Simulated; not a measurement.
Theory: DFT PBE, scalar-relativistic, plane waves, PAW. Settings: cutoff 420 eV, Γ-centred meshes spaced at most about 0.3 Å⁻¹ (2π included), Gaussian smearing. No spin polarisation.

These are static total energies at zero pressure.

Question: Order these relaxed structures of RbBr by energy, lowest first, with the energy over the lowest of them.
A.

```xyz
4
Lattice="2.4301 -4.1910 0.0000 2.4301 4.1910 0.0000 0.0000 0.0000 8.4950" Properties=species:S:1:pos:R:3 pbc="T T T"
Rb    2.4301    0.0000    4.2475
Rb    2.4301    0.0000    0.0000
Br    2.4301   -2.8033    6.3712
Br    2.4301    2.8033    2.1237
```

B.

```xyz
4
Lattice="2.9078 1.6788 9.4073 -2.9078 1.6788 9.4073 0.0000 -3.3576 9.4073" Properties=species:S:1:pos:R:3 pbc="T T T"
Rb    0.0000    0.0000    7.7275
Rb    0.0000    0.0000   20.4943
Br    0.0000    0.0000   11.1616
Br    0.0000    0.0000   17.0601
```

C.

```xyz
2
Lattice="2.7487 1.5870 4.5125 -2.7487 1.5870 4.5125 0.0000 -3.1740 4.5125" Properties=species:S:1:pos:R:3 pbc="T T T"
Rb    0.0000    0.0000   13.5347
Br    0.0000    0.0000    3.3704
```

D.

```xyz
2
Lattice="4.1955 0.0000 0.0000 0.0000 4.1955 0.0000 0.0000 0.0000 4.1955" Properties=species:S:1:pos:R:3 pbc="T T T"
Rb    0.0000    0.0000    0.0000
Br    2.0977    2.0977    2.0977
```

Answer: A (0 meV/atom), D (30 meV/atom), C (69 meV/atom), B (94 meV/atom). Forms: A Cmcm; D caesium chloride type, Pm-3m; C R3m; B R-3m. Counting Br atoms around Rb (those within 1.25 times the shortest such distance or 1.15 times the sum of covalent radii): A has Rb 6; D has Rb 8; C has Rb 4; B has Rb 4. Origin: A, B and C, invented; D, reached from a Materials Project cell, among other starts. The lowest form computed isn't among them: it has the rock salt type, space group Fm-3m (No. 225), 43.2 Å³/atom, is reached from a cell as deposited in COD and lies 25 meV/atom below the best shown.

Weakly bound directions are ill-defined at this level, which has no dispersion term (R-3m), and this can change margins and order among such cells. Cells relaxed within their symmetry can be saddle points. Some structure types and database cells were kept out of the candidates from the start, so a known form may be missing.
